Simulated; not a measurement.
input.yaml

```yaml
crystal:
  lattice:
    - [5.932933367, 0.0, 0.0]
    - [-2.9655699539, 5.1385886375, 0.0]
    - [0.0, 0.0, 23.9144582141]
  atoms:
    - { symbol: Cl, position: [0.4623371657, 0.4623371657, 0.3136178095] }
    - { symbol: Cl, position: [0.1811001959, 0.8218662109, 0.3137055532] }
    - { symbol: Cl, position: [0.8218662109, 0.1811001959, 0.3137055532] }
    - { symbol: Al, position: [0.4885120481, 0.1552511468, 0.3692234662] }
    - { symbol: Al, position: [0.1552511468, 0.4885120481, 0.3692234662] }
    - { symbol: Cl, position: [0.821896984, 0.4626629991, 0.4247413791] }
    - { symbol: Cl, position: [0.4626629991, 0.821896984, 0.4247413791] }
    - { symbol: Cl, position: [0.1814260293, 0.1814260293, 0.4248291229] }
    - { symbol: Cl, position: [0.7842187631, 0.7842187631, 0.5751708771] }
    - { symbol: Cl, position: [0.5029817933, 0.1437478084, 0.5752586209] }
    - { symbol: Cl, position: [0.1437478084, 0.5029817933, 0.5752586209] }
    - { symbol: Al, position: [0.8103936456, 0.4771327443, 0.6307765338] }
    - { symbol: Al, position: [0.4771327443, 0.8103936456, 0.6307765338] }
    - { symbol: Cl, position: [0.1437785815, 0.7845445965, 0.6862944468] }
    - { symbol: Cl, position: [0.7845445965, 0.1437785815, 0.6862944468] }
    - { symbol: Cl, position: [0.5033076267, 0.5033076267, 0.6863821905] }
basis:
  ecutwfc: 420
kpoints:
  mp_grid: { grid: [6, 6, 1] }
hamiltonian:
  xc: pbesol
scf:
  occupations: { method: gaussian, width: 0.05 }
output:
  forces: true
  eigenvalues: true
  write_density: true
  write_potential: true
  elf: true
  volumetric_format: npy
relax:
  adjacent_minimum: "off"
  f_tol: 0.02
  max_steps: 60
efield:
  axis: 3
  dipole_correction: true
  ramp_width: 0.04
```

Command:
```bash
dft run input.yaml --threads 2 --pin off --max-ram 5120MiB --backend cpu --events-out ev --progress --plain --runs-dir out
```

Computed with DFT PBEsol, scalar-relativistic, plane waves, PAW.

Part of what the program printed, abridged:

```
Pseudopotentials: kind: paw
Pseudopotential: Cl, paw, valence charge 7, recommended cutoff 420 eV (normal)
Pseudopotential: Al, paw, valence charge 3, recommended cutoff 420 eV (normal)
Functional definition: PBEsol
Crystal: 16 atoms, lattice volume = 729.078 Å³
Basis set: ecut = 420 eV, 14227 PW (Γ), exchange–correlation on 80×80×320 points (8 copies of the dense FFT grid, shifted against one another)
Bands: 64, of which v1, the nominal top of the filled ones, is band 48 counted from 1 (47 counted from 0)
Symmetry: 2 space group operations
k-points: 13 of 36 (time reversal used)
Initial density: superposition of atomic densities (neutral atoms: chi_scale 0, normalization atom), corrected by the library's trained network
Initial wavefunctions: pseudopotential atomic-orbital guess
Functional: x = pbesol(κ = 0.804, μ = 0.12345679), c = pbesol(β = 0.046)
SCF iter   1: F=—  HF=-14852.534049 eV  |F-HF|=—  |Δ(HF+E_count)|=         —  Δρ=2.92e-3  dr2=9.11e-2  ethr=1.77e-3  p=0.000 e·Å  D=5.19e-14 V/Å  ΔV_dip= 0.00 eV  dr2_dipole=4.22e-9  V_vac-E_F(+/−)=5.20/5.20 eV  ⟨swp⟩=10.9  Hψ=5123  notcnv=0  defer=29
efield: sawtooth ramp at fractional position 0.9800 (placed from the atoms, in the widest stretch of the axis that holds none; the zero of the levels goes with the place), width 0.0400; the density the first Hamiltonian is built on has a dipole p = 0.000 e·Å; the dipole correction subtracts the counter field D = 5.19e-14 V/Å, which shifts the + side's vacuum level by  0.00 eV against the − side's; the planar-averaged density in the ramp window peaks in size at 4.5e-6 e/Å³
SCF iter   2: F=—  HF=-14852.509627 eV  |F-HF|=—  |Δ(HF+E_count)|=   2.44e-2  Δρ=9.79e-4  dr2=5.52e-3  ethr=9.49e-5  p= 0.000 e·Å  D=-1.02e-5 V/Å  ΔV_dip=0.00 eV  dr2_dipole=4.78e-9  V_vac-E_F(+/−)=5.18/5.18 eV  ⟨swp⟩=2.0  Hψ=1519  notcnv=0  defer=155
SCF iter   3: F=—  HF=-14852.510228 eV  |F-HF|=—  |Δ(HF+E_count)|=   6.01e-4  Δρ=3.74e-4  dr2=7.30e-4  ethr=5.75e-6  p=0.000 e·Å  D=5.19e-6 V/Å  ΔV_dip= 0.00 eV  dr2_dipole=1.28e-9  V_vac-E_F(+/−)=5.16/5.16 eV  ⟨swp⟩=2.6  Hψ=1338  notcnv=0  defer=155
SCF iter   4: F=—  HF=-14852.510489 eV  |F-HF|=—  |Δ(HF+E_count)|=   2.62e-4  Δρ=6.78e-5  dr2=6.12e-5  ethr=7.60e-7  p= 0.000 e·Å  D=-8.68e-6 V/Å  ΔV_dip=0.00 eV  dr2_dipole=3.69e-9  V_vac-E_F(+/−)=5.15/5.15 eV  ⟨swp⟩=2.2  Hψ=1133  notcnv=0  defer=155
SCF iter   5: F=-14852.510495 eV  HF=-14852.510495 eV  |F-HF|=2.38e-7  |Δ(HF+E_count)|=   5.62e-6  Δρ=2.02e-5  dr2=4.83e-6  ethr=6.38e-8  p=0.000 e·Å  D=3.11e-6 V/Å  ΔV_dip= 0.00 eV  dr2_dipole=4.44e-10  V_vac-E_F(+/−)=5.14/5.14 eV  ⟨swp⟩=2.5  Hψ=1155  notcnv=0  defer=155
SCF iter   6: F=-14852.510497 eV  HF=-14852.510497 eV  |F-HF|=3.58e-7  |Δ(HF+E_count)|=   1.97e-6  Δρ=8.04e-6  dr2=5.62e-7  ethr=5.03e-9  p= 0.000 e·Å  D=-7.17e-7 V/Å  ΔV_dip=0.00 eV  dr2_dipole=2.67e-11  V_vac-E_F(+/−)=5.14/5.14 eV  ⟨swp⟩=23.8  Hψ=8883  notcnv=0
SCF iter   7: F=-14852.510497 eV  HF=-14852.510497 eV  |F-HF|=2.65e-8  |Δ(HF+E_count)|=   5.44e-7  Δρ=1.46e-6  dr2=1.79e-8  ethr=5.85e-10  p= 0.000 e·Å  D=-2.84e-8 V/Å  ΔV_dip=0.00 eV  dr2_dipole=6.05e-14  V_vac-E_F(+/−)=5.14/5.14 eV  ⟨swp⟩=12.9  Hψ=6884  notcnv=0
SCF iter   8: F=-14852.510497 eV  HF=-14852.510497 eV  |F-HF|=5.31e-10  |Δ(HF+E_count)|=   2.99e-8  Δρ=2.46e-7  dr2=5.07e-10  ethr=1.87e-11  p= 0.000 e·Å  D=-1.66e-8 V/Å  ΔV_dip=0.00 eV  dr2_dipole=1.22e-14  V_vac-E_F(+/−)=5.14/5.14 eV  ⟨swp⟩=7.5  Hψ=5543  notcnv=0
SCF 1 converged in 8 iterations: F = -14852.510497 eV  dr2 = 5.07e-10
relax step   1: F+E_penalty+E_count = -14852.51049748 eV  Δ(F+E_penalty+E_count) = +0.000e0 eV  max|allowed force component| = 4.372e-3 eV/Å  Δτ_max = 0.0000 Å  (8 SCF iters, dr2 threshold 1.00e-5 eV, accepted)
Initial density: handed on by an earlier stage of this run
Initial wavefunctions: those handed on with the density
SCF iter   1: F=—  HF=-14852.510457 eV  |F-HF|=—  |Δ(HF+E_count)|=         —  Δρ=4.30e-7  dr2=1.01e-9  ethr=1.00e-12  p= 0.000 e·Å  D=-1.66e-8 V/Å  ΔV_dip=0.00 eV  dr2_dipole=1.59e-15  V_vac-E_F(+/−)=5.14/5.14 eV  ⟨swp⟩=2.2  Hψ=2655  notcnv=0
efield: sawtooth ramp at fractional position 0.9800 (handed on by an earlier solve), width 0.0400; the density the first Hamiltonian is built on has a dipole p =  0.000 e·Å; the dipole correction subtracts the counter field D = -1.66e-8 V/Å, which shifts the + side's vacuum level by +0.00 eV against the − side's; the planar-averaged density in the ramp window peaks in size at 5.1e-7 e/Å³
SCF iter   2: F=-14852.510497 eV  HF=-14852.510497 eV  |F-HF|=2.53e-10  |Δ(HF+E_count)|=   4.05e-5  Δρ=2.41e-7  dr2=4.82e-10  ethr=1.00e-12  p= 0.000 e·Å  D=-8.74e-9 V/Å  ΔV_dip=0.00 eV  dr2_dipole=6.58e-15  V_vac-E_F(+/−)=5.14/5.14 eV  ⟨swp⟩=10.0  Hψ=5839  notcnv=0
SCF 2 converged in 2 iterations: F = -14852.510497 eV  dr2 = 4.82e-10
relax step   2: F+E_penalty+E_count = -14852.51049748 eV  Δ(F+E_penalty+E_count) = -5.457e-12 eV  max|allowed force component| = 4.375e-3 eV/Å  Δτ_max = 0.0000 Å  (2 SCF iters, accepted)
WARN: The input density's exchange-correlation potential varies sharply where the density is thin. Do not read a vacuum level from v_tot or v_xc, or from such a field of the output density. On a cell that repeats whose density bears no net charge and no dipole along the vacuum's axis use v_es (v_loc + v_h of the components); under efield.dipole_correction with no amplitude use v_es + v_field, which holds any external_charges[].barrier, or the levels of the report's work_function block, which leave it out; under a non-zero efield.amplitude the vacuum is tilted and has no level; on a cell that repeats and bears such a dipole with no correction it is tilted too, and efield.dipole_correction wit ...
SCF converged after 2 iterations
Free energy (F): -14852.510497 eV
Harris-Foulkes:  -14852.510497 eV  (|F-HF|=2.53e-10)
Internal energy: -14852.510497 eV  (E = F + TS)
E sigma→0 (E₀):  -14852.510497 eV
Fermi energy:    -0.366454 eV
Dipole field:    D = 0.000000 V/Å  (p = 0.000000 e·Å, saw-weighted, corrected)
Work function:   Φ+ = 5.1400 eV   Φ− = 5.1400 eV
Levels:          The Fermi level and band energies are counted from a zero that moves with the ramp; work functions are not
--- Per-component energies (eV) ---
  E_band       = -754.846629
  E_kinetic    = 2034.730761
  E_local      = -31497.399689  (includes V_loc(G=0)·N_el)
  E_nonlocal   = 383.330514
  E_hartree    = 14940.597800
  E_xc         = -1431.681797
  E_vxc        = -1576.636082  (∫ρ·V_xc dr)
  E_paw        = -9518.662182  (= ΣΔE_a)
  E_vpaw       = 19.931985  (= ΣTr[D̂ρ^β])
  E_aug_tail   = 0.001120  (compensation charges beyond the density's cutoff)
  E_efield     = 0.000000  (sawtooth field / dipole correction)
  E_vefield    = 0.000000  (∫n·V_field dr)
  E_ewald      = 10235.555234
  E_core_change = 1.017741  (= ΣΔE_core)
  E_smearing   =  0.000000  (= −TS)
--- Forces (eV/Å), atoms counted from 1 ---
  atom   1  Cl    -0.00012099    -0.00020951     0.00084742
  atom   2  Cl     0.00136493     0.00001463    -0.00437333
  atom   3  Cl    -0.00066958     0.00118950    -0.00437333
  atom   4  Al     0.00070863    -0.00102215    -0.00005729
  atom   5  Al    -0.00123951     0.00010283    -0.00005729
  atom   6  Cl    -0.00031026    -0.00006030    -0.00005735
  atom   7  Cl     0.00010286    -0.00029886    -0.00005735
  atom   8  Cl     0.00043236     0.00074871    -0.00094727
  atom   9  Cl    -0.00043250    -0.00074896     0.00094545
  atom  10  Cl    -0.00010277     0.00030309     0.00005814
  atom  11  Cl     0.00031389     0.00006249     0.00005814
  atom  12  Al     0.00123737    -0.00010520     0.00005753
  atom  13  Al    -0.00070961     0.00101912     0.00005753
  atom  14  Cl     0.00067190    -0.00118771     0.00437505
  atom  15  Cl    -0.00136454    -0.00001173     0.00437505
  atom  16  Cl     0.00012172     0.00021078    -0.00085133
--- Band table (eV; the first three rows and the last of 13) ---
  k-point 0: bands = ["-17.7004", "-17.6772", "-16.6270", "-16.5910", "-16.3617", "-16.3610", "-16.3607", "-16.3607", "-16.0441", "-16.0431", "-16.0429", "-16.0426", "-8.5416", "-8.5407", "-7.3455", "-7.1700", "-6.6054", "-6.6036", "-6.4982", "-6.4924", "-6.4904", "-6.4797", "-6.0143", "-6.0078", "-5.9748", "-5.9729", "-4.7920", "-4.7404", "-4.4637", "-4.3757", "-4.2676", "-4.2609", "-4.2399", "-4.2289", "-3.9246", "-3.9157", "-3.9148", "-3.9106", "-3.8154", "-3.5388", "-3.2911", "-3.2800", "-3.2739", "-3.2660", "-3.1795", "-3.1788", "-3.1688", "-3.1658", "2.4598", "2.4699", "2.4743", "2.8161", "4.0561", "4.0707", "4.4998", "4.6417", "5.1400", "5.1524", "5.3947", "5.3959", "5.5065", "5.8459" ...
  k-point 1: bands = ["-17.6310", "-17.6085", "-16.5854", "-16.5513", "-16.4699", "-16.4627", "-16.3920", "-16.3897", "-16.0634", "-16.0555", "-16.0467", "-16.0433", "-8.4525", "-8.4350", "-7.3481", "-7.2048", "-6.7468", "-6.7292", "-6.5334", "-6.4921", "-6.3619", "-6.3296", "-6.0309", "-6.0040", "-5.6371", "-5.6186", "-4.6635", "-4.6077", "-4.5665", "-4.5333", "-4.3579", "-4.3076", "-4.2737", "-4.0798", "-3.9600", "-3.9332", "-3.9144", "-3.8887", "-3.6843", "-3.6171", "-3.5953", "-3.5870", "-3.3994", "-3.3231", "-3.2699", "-3.2460", "-3.1782", "-3.1680", "2.4846", "2.5705", "2.7142", "2.9597", "4.3556", "4.3721", "4.5278", "4.6382", "5.0071", "5.0815", "5.2289", "5.4164", "5.5817", "5.7056" ...
  k-point 2: bands = ["-17.4411", "-17.4211", "-16.7255", "-16.7127", "-16.4859", "-16.4679", "-16.4378", "-16.4227", "-16.1305", "-16.1153", "-16.0596", "-16.0533", "-8.2336", "-8.2070", "-7.3613", "-7.2863", "-6.8600", "-6.8225", "-6.4331", "-6.3836", "-6.0990", "-6.0390", "-5.9373", "-5.8937", "-5.3587", "-5.3378", "-4.8625", "-4.8476", "-4.5889", "-4.5253", "-4.3812", "-4.3751", "-4.2827", "-4.1854", "-4.0338", "-4.0070", "-3.9644", "-3.9424", "-3.8931", "-3.8424", "-3.6244", "-3.5740", "-3.4181", "-3.3716", "-3.3418", "-3.3057", "-3.2418", "-3.2076", "2.4588", "2.6002", "2.9830", "3.0458", "4.5902", "4.6528", "4.7414", "4.8711", "4.9143", "5.1471", "5.2099", "5.2766", "5.3197", "5.4622" ...
  k-point 12: bands = ["-17.2655", "-17.2450", "-16.9303", "-16.9185", "-16.4824", "-16.4739", "-16.3792", "-16.3504", "-16.2028", "-16.1841", "-16.0681", "-16.0604", "-8.1025", "-8.0790", "-7.3621", "-7.3333", "-6.9016", "-6.8512", "-6.0970", "-6.0725", "-6.0550", "-5.9583", "-5.8529", "-5.7850", "-5.7263", "-5.6177", "-4.9164", "-4.9023", "-4.5743", "-4.5011", "-4.4891", "-4.4589", "-4.4054", "-4.3332", "-4.0065", "-4.0054", "-3.9520", "-3.7731", "-3.7209", "-3.6720", "-3.6688", "-3.6330", "-3.5968", "-3.5479", "-3.3957", "-3.3527", "-3.1518", "-3.0771", "2.3679", "2.4772", "3.0557", "3.0741", "4.5543", "4.6883", "4.8032", "4.8625", "4.8679", "5.1436", "5.1509", "5.2298", "5.3137", "5.3149 ...
--- Relaxed structure (2 steps of the walk, 2 accepted, 0 SCFs on fresh bases) ---
  F+E_penalty+E_count = -14852.51049748 eV   max|allowed force component| = 4.375e-3 eV/Å
  atoms:
    - { symbol: Cl, position: [0.46233716, 0.4623371657, 0.3136178095] }
    - { symbol: Cl, position: [0.1811001959, 0.8218662109, 0.3137055532] }
    - { symbol: Cl, position: [0.82186621, 0.1811001959, 0.3137055532] }
    - { symbol: Al, position: [0.48851204, 0.1552511468, 0.36922346] }
    - { symbol: Al, position: [0.15525114, 0.4885120481, 0.36922346] }
    - { symbol: Cl, position: [0.821896984, 0.4626629991, 0.42474137] }
    - { symbol: Cl, position: [0.46266299, 0.82189698, 0.42474137] }
    - { symbol: Cl, position: [0.1814260293, 0.1814260293, 0.4248291229] }
    - { symbol: Cl, position: [0.7842187631, 0.78421876, 0.5751708771] }
    - { symbol: Cl, position: [0.5029817933, 0.1437478084, 0.5752586209] }
    - { symbol: Cl, position: [0.1437478084, 0.5029817933, 0.5752586209] }
    - { symbol: Al, position: [0.81039364, 0.47713274, 0.6307765338] }
    - { symbol: Al, position: [0.47713274, 0.8103936456, 0.6307765338] }
    - { symbol: Cl, position: [0.14377858, 0.78454459, 0.6862944468] }
    - { symbol: Cl, position: [0.7845445965, 0.1437785815, 0.6862944468] }
    - { symbol: Cl, position: [0.5033076267, 0.5033076267, 0.68638219] }
```

The relaxation met its thresholds.

Time: 77 s on 2 threads of AMD EPYC 7R43 64-Core Processor (Zen 3), with other jobs on the host, peak memory 1.2 GiB.